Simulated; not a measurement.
TaS₂, DFT, PBE, all-electron LAPW, scalar-relativistic, run on 2 threads of Intel(R) Xeon(R) 6975P-C (Granite Rapids) on a shared host.

The cell is COD entry 9007815, as deposited and not checked against the literature; nothing was relaxed. The listed cell was then made from it by scaling, straining or moving an atom.

Command: `dft run input.yaml --threads 2 --pin off --max-ram 8192MiB --backend cpu --events-out ev --progress --plain --runs-dir out`

```yaml
crystal:
  lattice:
    - [3.2917584984, 0.0, 0.0]
    - [-1.6458792492, 2.8507464827, 0.0]
    - [0.0, 0.0, 12.0158096342]
  atoms:
    - { symbol: Ta, position: [0.0, 0.0, 0.25] }
    - { symbol: Ta, position: [0.0, 0.0, 0.75] }
    - { symbol: S, position: [0.3333333333, 0.6666666667, 0.1212] }
    - { symbol: S, position: [0.6666666667, 0.3333333333, 0.6212] }
    - { symbol: S, position: [0.3333333333, 0.6666666667, 0.3788] }
    - { symbol: S, position: [0.6666666667, 0.3333333333, 0.8788] }
kpoints:
  mp_grid: { grid: [7, 7, 2] }
  band_path:
    path:
      - [0.0, 0.0, 0.0]
      - [0.5, 0.0, 0.0]
      - [0.3333333333, 0.3333333333, 0.0]
      - [0.0, 0.0, 0.0]
      - [0.0, 0.0, 0.5]
      - [0.5, 0.0, 0.5]
      - [0.3333333333, 0.3333333333, 0.5]
      - [0.0, 0.0, 0.5]
      - [0.5, 0.0, 0.5]
    npoints: 5
scf:
  occupations: { method: fermi_dirac, width: 0.01 }
hamiltonian:
  xc: pbe
  pseudopotentials: { kind: all_electron, lapw: { basis_error: 0.0005 } }
output:
  forces: true
  stress: true
  eigenvalues: true
```

**Question.** How large is the problem that the program sets up?

**Answer.** 16 irreducible k-points, 1329 plane waves at Γ, 86 bands.

**Question.** About how long does it take, and how much memory does it use?

**Answer.** 26 s of wall time for 9 SCF iterations, with a peak of 0.66 GiB. Times on shared machines scatter by tens of per cent.
